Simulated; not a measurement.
The cell is a 7-atom cell of Rb2ZnF4 (I4/mmm) from a materials database; cell and atoms were relaxed with r2SCAN. The symmetry is I4/mmm (No. 139, tetragonal); a = 4.132 Å, c = 13.671 Å in the conventional setting, 16.67 Å³ an atom. Rb has 9 F at 2.83–2.92 Å; Zn has 6 F at 2.01–2.07 Å; F has 1 Zn at 2.01 Å and 5 Rb at 2.83–2.92 Å; F has 2 Zn at 2.07 Å and 4 Rb at 2.87 Å.

```yaml
crystal:
  lattice:
    - [-2.06588, 2.06588, 6.83527]
    - [2.06588, -2.06588, 6.83527]
    - [2.06588, 2.06588, -6.83527]
  atoms:
    - { symbol: Rb, position: [0.35386, 0.35386, 0.00000] }
    - { symbol: Rb, position: [0.64614, 0.64614, 0.00000] }
    - { symbol: Zn, position: [0.00000, 0.00000, 0.00000] }
    - { symbol: F, position: [0.14690, 0.14690, 0.00000] }
    - { symbol: F, position: [0.85310, 0.85310, 0.00000] }
    - { symbol: F, position: [0.50000, 0.00000, 0.50000] }
    - { symbol: F, position: [0.00000, 0.50000, 0.50000] }
```

3 runs of a PAW code on this cell differ in the functional (and in the settings that go with it). Levels are in eV from each run's valence top; v1 is the last filled band, c1 the first empty one.

Run A, mean stress 0.0 GPa (compression positive):

| point | v4 | v3 | v2 | v1 | c1 | c2 |
| --- | --- | --- | --- | --- | --- | --- |
| Γ | -1.44 | -1.30 | -1.30 | -1.26 | 5.16 | 8.22 |
| X | -1.28 | -1.25 | -0.14 | 0.00 | 7.93 | 8.51 |
| P | -1.27 | -1.27 | -0.15 | 0.00 | 8.17 | 8.17 |
| N | -1.65 | -1.50 | -1.35 | -0.12 | 8.12 | 8.16 |
| M | -1.41 | -1.32 | -1.32 | -1.30 | 6.18 | 6.86 |
| S | -1.61 | -1.50 | -1.35 | -0.13 | 8.09 | 8.24 |

Run B, mean stress +1.3 GPa (compression positive):

| point | v4 | v3 | v2 | v1 | c1 | c2 |
| --- | --- | --- | --- | --- | --- | --- |
| Γ | -1.20 | -1.20 | -1.16 | -1.16 | 7.55 | 10.69 |
| X | -1.08 | -1.05 | -0.13 | 0.00 | 10.36 | 10.97 |
| P | -1.07 | -1.07 | -0.14 | 0.00 | 10.61 | 10.61 |
| N | -1.43 | -1.41 | -1.14 | -0.10 | 10.58 | 10.68 |
| M | -1.19 | -1.19 | -1.16 | -1.16 | 8.67 | 9.20 |
| S | -1.42 | -1.41 | -1.14 | -0.11 | 10.63 | 10.68 |

Run C, mean stress +1.4 GPa (compression positive):

| point | v4 | v3 | v2 | v1 | c1 | c2 |
| --- | --- | --- | --- | --- | --- | --- |
| Γ | -1.19 | -1.19 | -1.15 | -1.15 | 6.79 | 9.91 |
| X | -1.07 | -1.04 | -0.12 | 0.00 | 9.58 | 10.18 |
| P | -1.06 | -1.06 | -0.13 | 0.00 | 9.83 | 9.83 |
| N | -1.42 | -1.40 | -1.13 | -0.10 | 9.80 | 9.90 |
| M | -1.18 | -1.18 | -1.16 | -1.16 | 7.91 | 8.42 |
| S | -1.40 | -1.40 | -1.13 | -0.11 | 9.85 | 9.89 |

Task: Match the runs to r2SCAN, HSE06, PBE0.

Result: A is r2SCAN, B is PBE0, C is HSE06. In order of the gap: r2SCAN 5.16, HSE06 6.79, PBE0 7.55 eV. The stress vanishes for r2SCAN, which relaxed the cell.

(Simulation; spin polarisation is off.)

Spin-orbit coupling is left out.

The program warns that its thresholds are loose for a hybrid's stress.

Wall-clock times with 7 atoms in the input: PBE band structure, 2.8 s; r2SCAN single point, 4.7 s; PBE relaxation, 20 s; r2SCAN relaxation, 26 s; HSE06 single point, 3 min; PBE0 single point, 3.2 min. They ran on 4 threads of Intel Xeon 6975P-C (Granite Rapids). Launch command: `dft run input.yaml --threads 4 --pin off --max-ram 5529MiB --backend cpu --events-out ev --progress --plain --runs-dir out`. Each time covers all that its run computed. The hosts were shared with other jobs. The program was a development build.
